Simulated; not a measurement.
# CrAgS2: what changed settings do, part 2 of 3

Aim: change settings of a sound input for CrAgS2 at random, sound and unsound, see how each run ends, and step back from each failure until it runs.

DFT PBE, scalar-relativistic, plane waves, PAW for the reference; the trials change it, as their inputs show. Earlier steps stand in the parts before.

These settings were drawn at random to show what each does; none of the numbers is a converged property of the crystal.

The input of step 2, to which the differences refer:

```yaml
crystal:
  lattice:
    - [1.7486984309, 1.0096115098, 6.827]
    - [-1.7486984309, 1.0096115098, 6.827]
    - [0.0, -2.0192230197, 6.827]
  atoms:
    - { symbol: Cr, position: [0.0, 0.0, 0.0], spin: 3.0 }
    - { symbol: Ag, position: [0.156, 0.156, 0.156] }
    - { symbol: S, position: [0.2713, 0.2713, 0.2713] }
    - { symbol: S, position: [0.7341, 0.7341, 0.7341] }
basis:
  ecutwfc: 420
kpoints:
  mp_grid: { grid: [6, 6, 6] }
hamiltonian:
  xc: pbe
scf:
  occupations: { method: gaussian, width: 0.1 }
  lower_state_search: "off"
output:
  forces: true
  stress: true
  eigenvalues: true
  populations: true
magnetization:
  spin_polarized: true
```

## 6. Trial 3

The COD entry's cell or inner coordinates are ideal or old and differ from later refinements, so a difference from it is no clean test against experiment.

Changes to input.yaml since step 2:

```diff
@@ -6,3 +6,3 @@
   atoms:
-    - { symbol: Cr, position: [0.0, 0.0, 0.0], spin: 3.0 }
+    - { symbol: Cr, position: [0.0, 0.0, 0.0], spin: 2.93 }
     - { symbol: Ag, position: [0.156, 0.156, 0.156] }
@@ -19,2 +19,3 @@
   lower_state_search: "off"
+  max_iter: 20
 output:
```

Started as:

```
> dft run input.yaml --threads 1 --pin off --max-ram 1331MiB --backend cpu --events-out ev --progress --plain --runs-dir out
```

The log of the run:

```text
Warning: RAYON_NUM_THREADS=1 ignored (pool sized by the plan → 1); use --threads N
basis.fft_grid_basis auto: the FFT boxes are laid along the combinations [[1, 0, -1], [0, 1, -1], [0, 0, 1]] of the cell's own vectors, 3.497, 3.497 and 7.119 Å long. The dense box has 24×24×48 points. Along the cell's own vectors, as sized, it would have 48×48×48, 4.00 times as many. Of the 6 symmetry operations that the crystal satisfies within crystal.symmetry.tolerance (time reversal apart; of a slab, those that keep its plane) the dense box along the cell's own vectors carries 6, and the one as laid loses 4 of those. basis.fft_grid_basis: typed keeps the cell's own vectors: state it where this run's energies or levels are differenced outside the engine with another run's, or held beside a run that keeps those vectors.
Engine: dft, x86_64-unknown-linux-gnu
Pseudopotentials: kind: paw
Pseudopotential: Cr, paw, valence charge 14, recommended cutoff 420 eV (normal), Cr.paw
Pseudopotential: Ag, paw, valence charge 19, recommended cutoff 420 eV (normal), Ag.paw
Pseudopotential: S, paw, valence charge 6, recommended cutoff 420 eV (normal), S.paw
Functional definition: PBE
  parameter kappa = 0.804
  parameter beta = 0.06672455060314922
  exchange = pbe_x(kappa = kappa, mu = beta*pi^2/3)
  correlation = pbe_c(beta = beta)
Crystal: 4 atoms, lattice volume = 72.319 Å³
Basis set: ecut = 420 eV, 1415 PW (Γ), FFT grids on a1−a3, a2−a3, a3, exchange–correlation on 48×48×96 points (8 copies of the dense FFT grid, shifted against one another)
Bands: 29, of which v1, the nominal top of the filled ones, is band 23 counted from 1 (22 counted from 0)
Symmetry: 6 space group operations
Space group: R3m (ITA 160), of the structure as read, at distance tolerance 4.2e-5 Å
Magnetic group: BNS 160.65 (UNI 1295), of the structure as read, at distance tolerance 4.2e-5 Å
k-points: 32 of 216 (time reversal used)
Non-local potential: Cr, projectors of the file, l = 0: 3, l = 1: 2, l = 2: 3, l = 3: 1
Non-local potential: Ag, projectors of the file, l = 0: 3, l = 1: 2, l = 2: 2, l = 3: 1
Non-local potential: S, projectors of the file, l = 0: 2, l = 1: 2, l = 2: 2
PAW form: soft (Blöchl's): semilocal exchange-correlation on the pseudo side does not see the compensation charge
PAW one-centre angular grid: Cr, 590 points (default); XC on 64 Gauss nodes
PAW one-centre angular grid: Ag, 590 points (default); XC on 64 Gauss nodes
PAW one-centre angular grid: S, 110 points (default); XC on 64 Gauss nodes
Initial density: superposition of atomic densities (chi_scale 0.1, normalization cell, long waves kept (reshape's long-wave potential 0.20 eV rms))
Starting moments: Σ|m| = 2.93 μB on 1 of 4 sites
Initial wavefunctions: pseudopotential atomic-orbital guess
Functional: x = pbe(κ = 0.804, μ = 0.2195149727645171), c = pbe(β = 0.06672455060314922)
SCF iter   1: F=—  HF=-12775.617836 eV  |F-HF|=—  |Δ(HF+E_count)|=         —  Δρ=4.89e-2 (↑4.89e-2 ↓3.75e-2)  dr2=1.50e1  dr2_m=2.40e-1  M=2.935 μB ∫|m|=3.123 μB  β_m=0.30  ethr=3.10e-3  ⟨swp⟩=5.1  Hψ=7364  notcnv=0
preconditioner: auto → Resta (q_TF=auto, 2.521 Å⁻¹)  ε∞=10.8  [insulator: Δε(μ)=0.128 eV  Ē_g=7.495 eV  σ=0.100 eV  W_gap=0.63  n_scr=22 (ndim 8)  ℏωp=23.5 eV  f_vac=0.000  D(μ)=0.70/eV (n_scr^D=2)  ε∞_Penn≈10.8]
spin=Collinear: Resta preconditioning applied to the charge; magnetization (m = ρ↑ − ρ↓) channel mixes plain (no charge-response kernel on spin).
SCF iter   2: F=—  HF=-12774.652170 eV  |F-HF|=—  |Δ(HF+E_count)|=   9.66e-1  Δρ=2.94e-2 (↑2.30e-2 ↓2.94e-2)  dr2=2.24e0  dr2_m=1.30e-1  M=3.000 μB ∫|m|=3.183 μB  β_m=0.30  ethr=3.10e-3  ⟨swp⟩=2.8  Hψ=3330  notcnv=0  defer=91
SCF iter   3: F=—  HF=-12774.443688 eV  |F-HF|=—  |Δ(HF+E_count)|=   2.08e-1  Δρ=1.78e-2 (↑1.78e-2 ↓1.60e-2)  dr2=1.16e0  dr2_m=1.15e-1  M=3.000 μB ∫|m|=3.224 μB  β_m=0.30  ethr=3.10e-3  ⟨swp⟩=2.0  Hψ=2805  notcnv=0  defer=95
SCF iter   4: F=—  HF=-12774.301403 eV  |F-HF|=—  |Δ(HF+E_count)|=   1.42e-1  Δρ=1.37e-2 (↑1.37e-2 ↓9.64e-3)  dr2=2.40e-1  dr2_m=7.45e-2  M=3.000 μB ∫|m|=3.242 μB  β_m=0.30  ethr=2.59e-3  ⟨swp⟩=2.2  Hψ=2393  notcnv=0  defer=95
SCF iter   5: F=—  HF=-12774.292867 eV  |F-HF|=—  |Δ(HF+E_count)|=   8.54e-3  Δρ=8.68e-3 (↑6.64e-3 ↓8.68e-3)  dr2=2.68e-2  dr2_m=3.49e-2  M=3.000 μB ∫|m|=3.242 μB  β_m=0.30  ethr=5.34e-4  ⟨swp⟩=2.2  Hψ=2623  notcnv=0  defer=89
Mixer restart at iter 5: flushing history
spin-set hold released at iteration 5 (the charge has settled, or the pull on large starting moments outlasts its swing): the magnetisation degrees of freedom join the quasi-Newton model from the next iteration; the mixer history was flushed
SCF iter   6: F=—  HF=-12774.308004 eV  |F-HF|=—  |Δ(HF+E_count)|=   1.51e-2  Δρ=5.82e-3 (↑5.80e-3 ↓5.82e-3)  dr2=9.61e-3  dr2_m=2.05e-2  M=3.000 μB ∫|m|=3.250 μB  β_m=0.65  ethr=5.95e-5  ⟨swp⟩=1.5  Hψ=1878  notcnv=0  defer=89
SCF iter   7: F=—  HF=-12774.333397 eV  |F-HF|=—  |Δ(HF+E_count)|=   2.54e-2  Δρ=4.12e-3 (↑4.12e-3 ↓2.73e-3)  dr2=3.86e-2  dr2_m=6.13e-4  M=3.000 μB ∫|m|=3.253 μB  β_m=0.50  ethr=2.13e-5  ⟨swp⟩=2.0  Hψ=3437  notcnv=0  defer=89
SCF iter   8: F=—  HF=-12774.328225 eV  |F-HF|=—  |Δ(HF+E_count)|=   5.17e-3  Δρ=3.99e-4 (↑3.83e-4 ↓3.99e-4)  dr2=1.00e-3  dr2_m=1.89e-5  M=3.000 μB ∫|m|=3.262 μB  β_m=0.75  ethr=2.13e-5  ⟨swp⟩=2.0  Hψ=3151  notcnv=0  defer=89
SCF iter   9: F=—  HF=-12774.328396 eV  |F-HF|=—  |Δ(HF+E_count)|=   1.71e-4  Δρ=1.66e-4 (↑1.62e-4 ↓1.66e-4)  dr2=1.36e-4  dr2_m=8.99e-7  M=3.000 μB ∫|m|=3.261 μB  β_m=0.84  ethr=2.23e-6  ⟨swp⟩=2.2  Hψ=2761  notcnv=0  defer=89
SCF iter  10: F=—  HF=-12774.328435 eV  |F-HF|=—  |Δ(HF+E_count)|=   3.83e-5  Δρ=7.97e-5 (↑7.97e-5 ↓7.52e-5)  dr2=1.87e-5  dr2_m=1.19e-7  M=3.000 μB ∫|m|=3.261 μB  β_m=0.80  ethr=3.02e-7  ⟨swp⟩=2.0  Hψ=2535  notcnv=0  defer=89
SCF iter  11: F=—  HF=-12774.328389 eV  |F-HF|=—  |Δ(HF+E_count)|=   4.60e-5  Δρ=3.20e-5 (↑3.20e-5 ↓2.54e-5)  dr2=1.94e-6  dr2_m=9.89e-8  M=3.000 μB ∫|m|=3.261 μB  β_m=0.86  ethr=4.16e-8  ⟨swp⟩=2.1  Hψ=2917  notcnv=0  defer=89
SCF iter  12: F=—  HF=-12774.328389 eV  |F-HF|=—  |Δ(HF+E_count)|=   6.92e-7  Δρ=1.05e-5 (↑1.05e-5 ↓4.05e-6)  dr2=1.65e-7  dr2_m=1.55e-8  M=3.000 μB ∫|m|=3.261 μB  β_m=0.93  ethr=4.32e-9  ⟨swp⟩=2.0  Hψ=2601  notcnv=0  defer=89
SCF iter  13: F=-12774.328389 eV  HF=-12774.328389 eV  |F-HF|=1.20e-8  |Δ(HF+E_count)|=   5.15e-8  Δρ=3.78e-6 (↑3.78e-6 ↓1.40e-6)  dr2=1.91e-8  dr2_m=1.45e-9  M=3.000 μB ∫|m|=3.261 μB  ethr=2.22e-10  ⟨swp⟩=10.2  Hψ=7111  notcnv=0
SCF 1 converged in 13 iterations: F = -12774.328389 eV  dr2 = 1.91e-8
SCF converged after 13 iterations
Magnetization: 3.0000 μB (24.0000 up, 21.0000 down)
Absolute magnetization: 3.2632 μB (∫|ρ↑−ρ↓|, with the PAW one-centre terms)
Spin contamination: 0.0587 ħ² per cell (⟨S²⟩ above its minimum at these occupations)
Per-site moments (μB) at R_I (Å): [(2.6646402222231034, 0.9840908156144539), (0.0076668471776168545, 0.97410196125), (-0.05700243062116632, 0.97410196125), (-0.01978395306253443, 1.0091258070344418)]
Free energy (F): -12774.328389 eV
Harris-Foulkes:  -12774.328389 eV  (|F-HF|=1.20e-8)
Internal energy: -12774.328389 eV  (E = F + TS)
E sigma→0 (E₀):  -12774.328389 eV
Fermi energy:    10.623226 eV
--- Per-component energies (eV) ---
  E_band       = -578.873945
  E_kinetic    = 1083.662849
  E_local      = -5024.380403  (includes V_loc(G=0)·N_el)
  E_nonlocal   = 220.036191
  E_hartree    = 2196.554175
  E_xc         = -517.455147
  E_vxc        = -586.137256  (∫ρ·V_xc dr)
  E_paw        = -6301.105978  (= ΣΔE_a)
  E_vpaw       = -665.159321  (= ΣTr[D̂ρ^β])
  E_aug_tail   = 0.000693  (compensation charges beyond the density's cutoff)
  E_ewald      = -4431.640769
  E_smearing   = -0.000000  (= −TS)
  E_closure    = 0.000000  (closes the sum)
  Σ components = -12774.328389   (vs F -12774.328389, Δ=0.00e0)
--- Forces (eV/Å), atoms counted from 1 ---
  atom   1  Cr     0.00000000    -0.00000000     0.08005964
  atom   2  Ag     0.00000000     0.00000000    -0.38722579
  atom   3  S      0.00000000    -0.00000000     0.54465626
  atom   4  S      0.00000000     0.00000000    -0.23745358
  max |Σ_I F_I| component: 3.65e-5 eV/Å
--- Stress (GPa, compression-positive) ---
        1.183165       0.000000       0.000000
        0.000000       1.183165       0.000000
        0.000000       0.000000       1.082387
  P = ⅓ Tr σ = 1.1496 GPa (11.496 kbar)
--- Band table (eV; the first three rows and the last of 64) ---
  k-point 0 ↑: bands = ["-81.0072", "-62.3877", "-44.5714", "-44.4773", "-44.4773", "-33.7569", "-33.7257", "-33.7257", "-3.8640", "-2.4463", "3.8711", "5.5644", "6.2099", "6.2099", "6.5355", "6.5355", "6.9239", "6.9239", "8.8989", "8.9590", "8.9590", "9.1020", "10.0958", "10.0958", "12.3049", "12.5213", "12.5213", "15.8992", "17.9823"]
  k-point 1 ↑: bands = ["-81.0071", "-62.3873", "-44.5711", "-44.4800", "-44.4781", "-33.7559", "-33.7326", "-33.7274", "-3.5794", "-2.3518", "4.1898", "5.6179", "5.9672", "6.1889", "6.2004", "6.5847", "6.6628", "7.0641", "8.1353", "8.6091", "8.9705", "9.4747", "9.7411", "10.2467", "11.5813", "12.3090", "13.2792", "16.7562", "17.8490"]
  k-point 2 ↑: bands = ["-81.0068", "-62.3863", "-44.5706", "-44.4853", "-44.4795", "-33.7538", "-33.7464", "-33.7308", "-2.8802", "-2.1785", "4.6557", "5.0394", "5.3308", "6.0789", "6.1173", "6.7193", "6.8418", "7.1614", "7.1835", "8.4793", "8.7464", "9.1284", "9.8532", "9.9357", "11.4590", "12.1709", "14.3764", "15.7480", "16.3391"]
  k-point 31 ↓: bands = ["-81.0045", "-59.4445", "-44.5623", "-44.4774", "-44.4774", "-30.8989", "-30.8102", "-30.8102", "-3.6691", "-2.7003", "4.6461", "6.1674", "6.1674", "6.3085", "6.5511", "6.5511", "6.7473", "7.9078", "7.9078", "9.6983", "9.6983", "11.6745", "11.6745", "12.3189", "13.8257", "13.8257", "14.1956", "15.6380", "16.8404"]
--- Löwdin populations: 4 sites ---
  site symbol       q [e]    m [muB]
     0     Cr     13.3169     3.0310
     1     Ag     18.4715     0.0302
     2      S      6.4101    -0.0895
     3      S      6.5567    -0.0170
  spilling = 0.005442 (of n_electrons = 45.000000)
```

Wall time 10 s (1 thread of an x86-64 CPU, shared host); peak memory 0.49 GiB.

The run converges in 13 SCF iterations on 32 irreducible k-points: the reference's energy to 0.01 meV per atom, pressure 1.15 GPa, largest force 0.545 eV/Å, gap between the k-points 0.72 eV, cell moment 3.00 μB.

(Part 2 of 3 ends here.)
